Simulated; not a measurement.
# Exchange couplings of GdSn3 (Pm-3m)

Geometry: a structure as deposited in COD; nothing is relaxed.

Settings: LDA, 6×6×6 k mesh, Fermi–Dirac smearing of 0.08 eV. PAW means the program on its default frozen-core files. Site moments are integrated in spheres about the atoms.

The run was typed so:

```yaml
crystal:
  lattice:
    - [4.67, 0.0, 0.0]
    - [0.0, 4.67, 0.0]
    - [0.0, 0.0, 4.67]
  atoms:
    - { symbol: Gd, position: [0.0, 0.0, 0.0], spin: 6.8 }
    - { symbol: Sn, position: [0.0, 0.5, 0.5] }
    - { symbol: Sn, position: [0.5, 0.0, 0.5] }
    - { symbol: Sn, position: [0.5, 0.5, 0.0] }
magnetization:
  spin_polarized: true
kpoints:
  mp_grid: { grid: [6, 6, 6] }
  band_path:
    path:
      - [0.0, 0.0, 0.0]
      - [0.0, 0.5, 0.0]
      - [0.5, 0.5, 0.0]
      - [0.0, 0.0, 0.0]
      - [0.5, 0.5, 0.5]
      - [0.0, 0.5, 0.0]
      - [0.5, 0.5, 0.5]
      - [0.5, 0.5, 0.0]
    npoints: 8
scf:
  occupations: { method: fermi_dirac, width: 0.08 }
hamiltonian:
  xc: lda
  pseudopotentials: { kind: paw }
output:
  eigenvalues: false
  eigenstates:
    nscf_kmesh: { grid: [6, 6, 6] }
    top_band: c63
    exchange_couplings: { magnetic: [{ species: Gd }] }
```

Command: `dft run input.yaml --threads 2 --pin off --max-ram 6144MiB --backend cpu --events-out ev --progress --plain --runs-dir out`

Site moments (μB): Gd1 6.84, Sn2 -0.02, Sn3 -0.02, Sn4 -0.02. Cell moment 6.81 μB.

Couplings come from the force theorem (directions of the magnetic atoms constrained, all else relaxed) on a 6×6×6 mesh, with E = −Σ J e_i·e_j over ordered pairs of unit vectors, so positive J favours parallel moments.

| pair | count | J PAW (meV) |
| --- | --- | --- |
| Gd1–Gd at 4.67 Å | 6 | +0.23 |
| Gd1–Gd at 6.60 Å | 12 | -0.49 |
| Gd1–Gd at 8.09 Å | 8 | -0.32 |
| Gd1–Gd at 9.34 Å | 6 | -0.02 |
| Gd1–Gd at 10.44 Å | 24 | -0.05 |
| Gd1–Gd at 11.44 Å | 24 | +0.11 |
| Gd1–Gd at 13.21 Å | 12 | -0.07 |

The program reports that this state isn't the lowest of its own couplings. The gain of the softest rotation is smaller than what its band sum leaves out of a whole turn, though, so more bands could change its sign.

The couplings come from one mesh, and their convergence in k wasn't tested.

The PAW files were made with PBE; the program remakes their cores once for the run's functional and then keeps them frozen. Without U a semilocal functional puts the f levels too near the Fermi level, which can change moments and the order of magnetic states; site and cell moments are spin moments. Spin–orbit coupling is left out although heavy atoms are present. With open f shells a run can end in a state that isn't the lowest. The magnetic state is the one that this cell and start allow. It needn't be the compound's measured order, which may need a larger cell or be absent.

A run of the calculation behind this (4 atoms in its input) took 90 s on 2 threads of Arm Neoverse V2, with a peak memory of 1.8 GiB. The host was shared with other jobs. The program was a development build.
